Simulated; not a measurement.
Crystal: TePd.

```
Te Pd
1.0
     4.15210    0.00000    0.00000
    -2.07605    3.59582    0.00000
     0.00000    0.00000    5.67190
Te Pd
2 2
Direct
  0.66667 0.33333 0.75000
  0.33333 0.66667 0.25000
  0.00000 0.00000 0.50000
  0.00000 0.00000 0.00000
```

Base run:

| Item | Value |
| --- | --- |
| Program | unnamed code |
| Functional | RPBE |
| Potentials or basis | built-in PAW |
| Cutoff | 420 eV (not typed: the program's choice for these potentials) |
| k mesh | 7 × 7 × 5 |
| Occupations | fermi-dirac, width 0.05 eV |
| Spin | no spin polarisation |

Its results: band gap on the k mesh none (metal or under the smearing width); pressure 7.2 GPa.

**Question.** The run is repeated on the same cell with these changes: functional from RPBE to r2SCAN; cutoff from 420 eV (not typed: the program's choice for these potentials) to 500 eV (not typed: the program's choice for these potentials). What comes out?

**Answer.** Band gap on the k mesh none (metal or under the smearing width); pressure 3.1 GPa.

Caveats: spin-orbit coupling is left out, which moves the levels of the heavy elements; the PAW data sets come from PBE, with cores solved anew for the run's functional, which leaves a small shift of forces and pressure.

Wall times with 4 atoms in the input: RPBE band structure, 2.5 s; r2SCAN band structure, 4.7 s. They ran on 2 threads of AMD EPYC 9R45 (Zen 5). Launch command: `dft run input.yaml --threads 2 --pin off --max-ram 5632MiB --backend cpu --events-out ev --progress --plain --runs-dir out`. Each time covers all that its run computed. The hosts were shared with other jobs. The program was a development build.
